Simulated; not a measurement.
# Cu3Pd: computed properties

The calculation used an electronic-structure code, DFT PBE, scalar-relativistic, plane waves, PAW.

Settings: cutoff 420 eV, Γ-centred mesh 12×12×12 on the computed 4-atom cell, Gaussian smearing of 0.10 eV; no spin polarisation.

The structure is relaxed at this level of theory with its symmetry kept. Whether it is the stable form of this composition wasn't checked.

The structure is cubic, space group Pm-3m (No. 221). Conventional cell: a = 3.719 Å, b = 3.719 Å, c = 3.719 Å, α = 90.00°, β = 90.00°, γ = 90.00°. Cu (site symmetry 4/mmm) has 8 Cu at 2.63 Å and 4 Pd at 2.63 Å as nearest neighbours. Pd (site symmetry m-3m) is surrounded by 12 Cu at 2.63 Å.

- Volume per atom: 12.86 Å³
- Formation energy from the elements' standard states (uncorrected): -0.098 eV/atom
- Kohn–Sham band gap: none (metal)
- Density of states at the Fermi level: 1.80 states/eV per cell
- Löwdin character within 0.5 eV of the Fermi level: Cu 4s 36 %, Cu 3d 33 %, Pd 4d 15 %, unprojected 16 %
- Bulk modulus: 148 GPa
- Its pressure derivative: 5.2
- Bader charges (e): Cu (3 in the cell) 0.12, Pd (1 in the cell) -0.37

Cost: 9 runs of about 2.5 core-minutes in all, on Arm Neoverse V2 (shared hosts).